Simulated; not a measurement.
# MoS2: Field gradients at the nuclei

The cell is a structure deposited in the COD, atoms as given.

```yaml
crystal:
  lattice:
    - [3.16900, 0.00000, 0.00000]
    - [-1.58450, 2.74443, 0.00000]
    - [0.00000, 0.00000, 12.32400]
  atoms:
    - { symbol: Mo, position: [0.33333, 0.66667, 0.25000] }
    - { symbol: Mo, position: [0.66667, 0.33333, 0.75000] }
    - { symbol: S, position: [0.33333, 0.66667, 0.62300] }
    - { symbol: S, position: [0.66667, 0.33333, 0.12300] }
    - { symbol: S, position: [0.33333, 0.66667, 0.87700] }
    - { symbol: S, position: [0.66667, 0.33333, 0.37700] }
```

Atoms are numbered from 1 in the order listed; like atoms form one site, named after its first atom.

All values are calculated (DFT, PBE, plane waves and PAW, scalar-relativistic, collinear spin, 420 eV cutoff, Γ-centred 11×11×3 k-points, Fermi–Dirac smearing 0.02 eV), not measured. Start moments as typed (μB): 2 on each Mo, none on the rest.

Conventions: |V_zz| ≥ |V_yy| ≥ |V_xx|, η = (V_xx − V_yy)/V_zz, C_Q = eQV_zz/h. Directions are in the Cartesian axes of the cell vectors above, for the atom listed; none is given where the gradient is under 0.02 or η is above 0.95.

```csv
site,first atom,first shell,V_zz (10²¹ V/m²),η,"direction of V_zz (x, y, z)"
Mo,1,6 S at 2.41 Å,-7.53,0.00,0.00 0.00 1.00
S,3,3 Mo at 2.41 Å,-5.24,0.00,0.00 0.00 1.00
```

An axis of threefold or higher order runs through Mo and S, so V_zz lies along it and η is zero.

Without spin–orbit coupling (the program notes it for Mo) the gradients can shift by some per cent, and by up to a factor of two, as the program warns. The start moments die out, and the run ends without spin.

Timing: the run behind this (6 atoms in its input) took 3.3 s of wall time on 4 threads of Intel Xeon 6975P-C (Granite Rapids), with a peak memory of 0.65 GiB. Launch command: `dft run input.yaml --threads 4 --pin off --max-ram 8192MiB --backend cpu --events-out ev --progress --plain --runs-dir out`. The host was shared, so the time is rough. The program was a development build.
